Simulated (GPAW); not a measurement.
## HgS: band structure with revPBE

Crystal: HgS.

```
CELL_PARAMETERS angstrom
0.00000 2.92585 2.92585
2.92585 0.00000 2.92585
2.92585 2.92585 0.00000
ATOMIC_POSITIONS crystal
Hg 0.00000 0.00000 0.00000
S 0.75000 0.75000 0.75000
```

Measurements of this composition are mostly on another form, of space group No. 152.

- Program: GPAW 26.7.0
- Task: band structure
- Functional: revPBE
- Potentials or basis: the program's PAW data sets (release 1.2.1) made for this functional
- Cutoff: 600 eV
- Basis: pw
- k mesh: 6 × 6 × 6
- Occupations: fermi-dirac, width 0.05 eV
- Spin: spin-orbit coupling, no magnetisation
- Maxiter: 150
- Band path: GXWKGLUWLK,UX
- Band points: 80
- spin axis theta (degrees): 90
- spin axis phi (degrees): 0
- Soc after scf: second variation

```
Pressure                : 6.5 GPa
Band gap on the k mesh  : 0.12 eV, direct
Band gap along the path : 0.04 eV, indirect (least direct gap 0.12 eV)
```

Levels at the corners of the path, in eV from the valence-band top:
| point | band 21 | band 22 | band 23 | band 24 | band 25 | band 26 | band 27 | band 28 |
| --- | --- | --- | --- | --- | --- | --- | --- | --- |
| Γ | -0.08 | -0.08 | -0.08 | -0.08 | 0.04 | 0.04 | 5.01 | 5.01 |
| X | -2.46 | -2.46 | -2.27 | -2.27 | 3.32 | 3.32 | 3.52 | 3.52 |
| W | -3.03 | -2.68 | -2.50 | -2.13 | 3.87 | 3.91 | 5.27 | 5.43 |
| K | -3.07 | -2.71 | -1.96 | -1.86 | 3.40 | 3.43 | 4.76 | 4.77 |
| Γ | -0.08 | -0.08 | -0.08 | -0.08 | 0.04 | 0.04 | 5.01 | 5.01 |
| L | -1.03 | -1.03 | -1.00 | -1.00 | 1.71 | 1.71 | 6.34 | 6.34 |
| U | -3.07 | -2.71 | -1.96 | -1.86 | 3.40 | 3.43 | 4.76 | 4.77 |
| W | -3.03 | -2.68 | -2.50 | -2.13 | 3.87 | 3.91 | 5.27 | 5.43 |
| L | -1.03 | -1.03 | -1.00 | -1.00 | 1.71 | 1.71 | 6.34 | 6.34 |
| K | -3.07 | -2.71 | -1.96 | -1.86 | 3.40 | 3.43 | 4.76 | 4.77 |
| U | -3.07 | -2.71 | -1.96 | -1.86 | 3.40 | 3.43 | 4.76 | 4.77 |
| X | -2.46 | -2.46 | -2.27 | -2.27 | 3.32 | 3.32 | 3.52 | 3.52 |

Wall time 38 s on 1 thread of Arm Neoverse V2 (shared host), peak memory 0.29 GiB.

Caveat: spin-orbit coupling was added after a scalar SCF, so levels and gaps hold it while energy, forces, pressure and moments don't; this program's spin-orbit splittings come out too wide for heavy elements; the mesh misses the band edges, which the band path finds closer together. As with any semilocal functional, this revPBE gap is likely too small.
